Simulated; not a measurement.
## How much do the gradients of K₃VS₄ depend on the method?

Cell: a Materials Project structure (computed, not necessarily an observed phase) whose atoms were relaxed with PBE, the cell held.

```cif
data_K3VS4
_symmetry_space_group_name_H-M 'Pnma'
_symmetry_Int_Tables_number 62
_cell_length_a 9.1511
_cell_length_b 10.5830
_cell_length_c 9.2085
_cell_angle_alpha 90.000
_cell_angle_beta 90.000
_cell_angle_gamma 90.000
loop_
_atom_site_label
_atom_site_type_symbol
_atom_site_symmetry_multiplicity
_atom_site_Wyckoff_symbol
_atom_site_fract_x
_atom_site_fract_y
_atom_site_fract_z
K1 K 8 d 0.0531 0.9550 0.2077
K2 K 4 c 0.1381 0.2500 0.4167
V V 4 c 0.7833 0.7500 0.0144
S17 S 8 d 0.3317 0.0819 0.0510
S18 S 4 c 0.1975 0.2500 0.7520
S22 S 4 c 0.9997 0.2500 0.0798
```

One atom of each set is listed.

First run. Method: Kohn–Sham DFT, PBE, plane waves and PAW, scalar-relativistic, 420 eV cutoff, Γ-centred 3×3×3 k-points, Fermi–Dirac smearing 0.02 eV.

```json
{"site": "K1", "V_zz (10²¹ V/m²)": "1.23", "η": "0.67"}
{"site": "K2", "V_zz (10²¹ V/m²)": "1.58", "η": "0.62"}
{"site": "V", "V_zz (10²¹ V/m²)": "-0.66", "η": "0.72"}
{"site": "S17", "V_zz (10²¹ V/m²)": "0.83", "η": "0.13"}
{"site": "S18", "V_zz (10²¹ V/m²)": "1.67", "η": "0.44"}
{"site": "S22", "V_zz (10²¹ V/m²)": "0.80", "η": "0.66"}
```

Second run. The same atoms and settings, except that the functional is r2SCAN and the cutoff is 500 eV.

Question: What does the second run give?

Answer: 

| site | V_zz | η | change of V_zz |
| --- | --- | --- | --- |
| K1 | 1.34 | 0.63 | +0.11 |
| K2 | 1.70 | 0.65 | +0.12 |
| V | -0.64 | 0.70 | +0.02 |
| S17 | 1.37 | 0.13 | +0.54 |
| S18 | 2.27 | 0.34 | +0.60 |
| S22 | 1.41 | 0.28 | +0.61 |

The largest change of V_zz is on S22, from 0.80 to 1.41. In per cent, |V_zz| changes by +7 to +9 on K, -3 on V, +36 to +76 on S (all sites that start above 0.5). Where |V_zz| stays above 0.1, η moves most on S22, from 0.66 to 0.28.

Cost: of two timed runs behind this (inputs of 32 atoms), the shorter took 43 s of wall time and the longer 47 s, on 4 threads of AMD EPYC 9R14 (Zen 4). Launch command: `dft run input.yaml --threads 4 --pin off --max-ram 8192MiB --backend cpu --events-out ev --progress --plain --runs-dir out`. The hosts were shared with other jobs. The program was a development build.
